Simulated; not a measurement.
# BN: one crystal by all-electron and frozen-core methods

Does the method matter for BN? The same cell, functional and mesh are run with full-potential LAPW, PAW on the default files and all-electron PAW on datasets made for the crystal.

Program: an electronic-structure code. Level of theory: DFT PBE, scalar-relativistic. These are calculated values, not measurements.

1 further run of the same task is left out (set aside as unsound or not needed).

**1. Starting point**

Symmetry: F-43m, No. 216, cubic system. Conventional cell: a = 3.625 Å, b = 3.625 Å, c = 3.625 Å, α = 90.00°, β = 90.00°, γ = 90.00°. B (site symmetry -43m) is surrounded by 4 N at 1.57 Å. N (site symmetry -43m) is surrounded by 4 B at 1.57 Å.

Coordinates:

```xyz
2
Lattice="0.0000 1.8124 1.8124 1.8124 0.0000 1.8124 1.8124 1.8124 0.0000" Properties=species:S:1:pos:R:3 pbc="T T T"
B     0.0000    0.0000    0.0000
N     0.9062    0.9062    0.9062
```

The structure (zincblende type) was typed from a prototype and relaxed by PAW; whether it is the ground state wasn't tested.

Atoms are numbered in the order of the input: B1, N2.

**2. Full-potential LAPW**

input.yaml reads:

```yaml
crystal:
  lattice:
    - [0.0, 1.8123531715, 1.8123531715]
    - [1.8123531715, 0.0, 1.8123531715]
    - [1.8123531715, 1.8123531715, 0.0]
  atoms:
    - { symbol: B, position: [0.0, 0.0, 0.0] }
    - { symbol: "N", position: [0.25, 0.25, 0.25] }
kpoints:
  mp_grid: { grid: [16, 16, 16] }
  band_path:
    path:
      - [0.0, 0.0, 0.0]
      - [-0.5, -0.5, 0.0]
      - [-0.375, -0.375, 0.25]
      - [-0.375, 0.0, 0.375]
      - [0.0, 0.0, 0.0]
      - [0.0, 0.0, 0.5]
      - [-0.5, -0.25, 0.25]
      - [-0.5, -0.5, 0.0]
    npoints: 8
scf:
  occupations: { method: fermi_dirac, width: 0.03 }
hamiltonian:
  xc: pbe
  pseudopotentials: { kind: all_electron, lapw: { basis_error: 0.00025 } }
output:
  forces: true
  stress: true
  eigenvalues: true
  fatbands: true
  populations: true
  dos: { projected: true, de: 0.2, e_range: [-14, 8] }
```

**3. PAW on the default files**

input.yaml, as its differences from that of step 2:

```diff
@@ -25,3 +25,3 @@
   xc: pbe
-  pseudopotentials: { kind: all_electron, lapw: { basis_error: 0.00025 } }
+  pseudopotentials: { kind: paw }
 output:
@@ -30,4 +30,5 @@
   eigenvalues: true
-  fatbands: true
+  efg: { contact_densities: true }
   populations: true
+  bader: true
   dos: { projected: true, de: 0.2, e_range: [-14, 8] }
```

**4. All-electron PAW on datasets made for the crystal**

input.yaml, as its differences from that of step 3:

```diff
@@ -25,3 +25,3 @@
   xc: pbe
-  pseudopotentials: { kind: paw }
+  pseudopotentials: { kind: all_electron, datasets: crystal }
 output:
@@ -31,4 +31 @@
   efg: { contact_densities: true }
-  populations: true
-  bader: true
-  dos: { projected: true, de: 0.2, e_range: [-14, 8] }
```

(Steps that only read results are left out.)

Q: Predict the outcome of this session. Wanted: pressure; gap; Bader charges.

As calculated:

| quantity | value |
| --- | --- |
| pressure | LAPW -0.01, PAW -0.01, crystal datasets -0.01 GPa |
| gap (LAPW) | 4.46 eV, indirect from Γ to X |
| Bader charges (PAW) | B1 +2.16, N2 -2.16 e |

In words: The pressure is within half a GPa of zero, so the volume is close to equilibrium at this level. The gap is 4.46 eV, indirect from Γ to X. It is the Kohn-Sham gap of a semilocal functional, which mostly lies below the gap found in experiment. Measured gap of BN: 6.4 eV (indirect; 300 K; a printed reference work, monograph). This calculation gives 4.46 eV (-30.3 %). Semilocal functionals fall short of gaps. The calculation has no temperature and no excitons. The top eV of the valence band is mostly N 2p (84 % of the projected weight). The projection holds only the free atom's occupied shells (B 2s, B 2p, N 2s, N 2p in this range). In pressure, PAW differs from LAPW by less than 0.01 GPa and less than 0.01 eV in the gap.

**Sources of the measured values.**

The values concern zinc-blende BN, $F\bar{4}3m$. X-ray diffraction on micron-sized single crystals at 295 K and ambient pressure gives $a = 3.6152 \pm 0.0002$ Å [1]. Powder diffraction on material grown at high pressure and temperature gives $3.616 \pm 0.002$ Å [2], in agreement. Zero-point motion expands this light, stiff lattice by roughly 0.01 Å, and warming to room temperature adds much less, so a static calculation should come out smaller by about that amount.

Compression of single crystals in a diamond anvil cell at 295 K, fitted with the Vinet form, gives $B_0 = 395 \pm 2$ GPa and $B_0' = 3.62 \pm 0.05$ [1]. These uncertainties belong to the fit; the absolute accuracy depends mainly on the ruby pressure standard, here the H2005 scale [1]. Brillouin scattering, quoted from earlier work, gives $400 \pm 20$ GPa [1], a looser check that is independent of that scale. Zero-point motion softens the crystal, so the static bulk modulus is higher by a few percent.

The zone-centre TO mode lies at $1053.93 \pm 0.10$ cm$^{-1}$ at room temperature, a Raman value quoted from earlier work [1]. A mixed-phase film about 20 nm thick on diamond shows it near 1053 cm$^{-1}$ [3]. The TO mode Grüneisen parameter, averaged over isotherms from 300 to 723 K, is $1.257 \pm 0.005$ [1].

Two energies associated with LO phonons are not zone-centre frequencies. Electron energy loss without momentum resolution gives 143 meV at room temperature [4]. Phonon replicas of the PF-1 defect emission at 150 K are spaced by $141 \pm 6$ meV, assigned to the LO mode with the help of a calculated phonon density of states [4]. The usual zone-centre LO energy is near 160 meV, so both are better compared with the density of states.

X-ray absorption peaks, quoted from earlier work, lie at 194.5 and 198.0 eV for the B K-edge and at 406.0, 409.0 and 411.0 eV for the N K-edge [2]. Their separations test a core-hole calculation more directly than the absolute energies, which also depend on edge alignment.

Sources

[1] "Equation of state of cubic boron nitride at high pressures and temperatures" (2007, arXiv:cond-mat/0702656)
[2] "Cubic boron nitride: an experimental and theoretical ELNES study" (2001, arXiv:cond-mat/0101290)
[3] "Structural, optical, and thermal properties of BN thin films grown on diamond via pulsed laser deposition" (2023, arXiv:2305.13306)
[4] "Cubic BN optical gap and intragap optically active defects" (2018, arXiv:1806.11446)

From a printed reference work, monograph, for a bulk crystal of BN at 300 K: band gap 6.4 eV (indirect).
